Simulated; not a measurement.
Cu: predicting SCF behaviour

We look at Cu: a measured crystal structure (space group Fm-3m), with 1 atom per cell. Source: COD entry 9013021; it may be a high-temperature, high-pressure or metastable form.

```
CELL_PARAMETERS angstrom
0.00000 1.83600 1.83600
1.83600 0.00000 1.83600
1.83600 1.83600 0.00000
ATOMIC_POSITIONS crystal
Cu 0.00000 0.00000 0.00000
```

Numbers behind element symbols give the atom's place in this list.

These are results of an electronic-structure code, DFT, PBE, PAW, plane waves, scalar-relativistic, not measurements.

```yaml
plane_wave_cutoff: 420 eV
k_point_mesh: 12×12×12 (Γ-centred)
occupations: Gaussian smearing, 0.1 eV
spin: off
```

The starting density is a sum of atomic densities corrected by a trained network, so it is already close to self-consistency.

Default run: converged in 6 iterations, with no gap on the k-mesh. The search for lower states is off, and runs that name a mixer don't switch to direct minimisation.

Q: Change to mesh with a zero. Does it converge, and to what?

A: Input refused. invalid value for `kpoints.mp_grid.grid`: each dimension must be in 1..=255

Q: What happens with Broyden, β 3.0, history 8 (limit 50 iterations)?

A: Input refused. invalid value for `scf.mixing.beta`: must be finite and in (0, 1]; got 3

Q: Outcome with direct minimisation (limit 150 iterations)?

A: Converged in 4 iterations: the same free energy.

Q: Change to k-point mesh 6x6x6 (limit 50 iterations). Does it converge, and to what?

A: Converged in 6 iterations: free energy shifted by +54.0 meV/atom, pressure -3.5 GPa against -4.6.

Q: What happens with density-residual threshold 1e-3 eV?

A: Converged in 6 iterations: the same free energy, the program's other tests kept it going past the loose threshold.

Q: Rank these settings by the iterations they needed, fewest first.
A. Anderson, β 1.0, backtracking line search
B. direct minimisation
C. default SCF settings
D. linear mixing, β 0.2, Kerker

A: B (4), A (5), C (6), D (18).
